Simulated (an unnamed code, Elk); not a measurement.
LiCl at several volumes, all electrons

```
Li Cl
1.0
     0.00000    2.56476    2.56476
     2.56476    0.00000    2.56476
     2.56476    2.56476    0.00000
Li Cl
1 1
Direct
  0.00000 0.00000 0.00000
  0.50000 0.50000 0.50000
```

Atom numbers follow the list: Li1, Cl2.

The cell is COD entry 1011314, as deposited and not checked against the literature; nothing was relaxed. It is an old determination, and later ones may differ.

Method: Elk 11.2.3 with local patches, DFT, PBE, all-electron APW+lo, Dirac cores, scalar-relativistic bands.

The runs use a Γ-centred 9×9×9 k mesh, Fermi–Dirac smearing of 0.0272 eV, R·Kmax = 8 on the mean sphere radius, lmax = 10, no spin polarisation; Elk's stock basis has no local orbital for empty d or f shells, so empty levels can lie too high; the unnamed code's LAPW agrees with Elk's plain run of this crystal within 0.15 eV in the gap (where the two part, Elk's levels and gaps are left out).

Sphere radii are held at Li 1.80, Cl 2.20 bohr in all runs.

```tsv
run	gap on the k mesh (eV)	sphere charge Li1 (e)	sphere charge Cl2 (e)
V/V(cell) = 0.9405	6.71	2.116	15.740
V/V(cell) = 0.97	6.52	2.108	15.732
V/V(cell) = 1	6.35	2.100	15.724
V/V(cell) = 1.03	6.18	2.092	15.717
```

Wall-clock times with 2 atoms in the input: unnamed code, 3.5 s, on one thread of Intel Xeon Platinum 8488C (Sapphire Rapids), where recorded. The times give a sense of scale. Some hosts were shared, so the times are rough. The unnamed code was a development build.
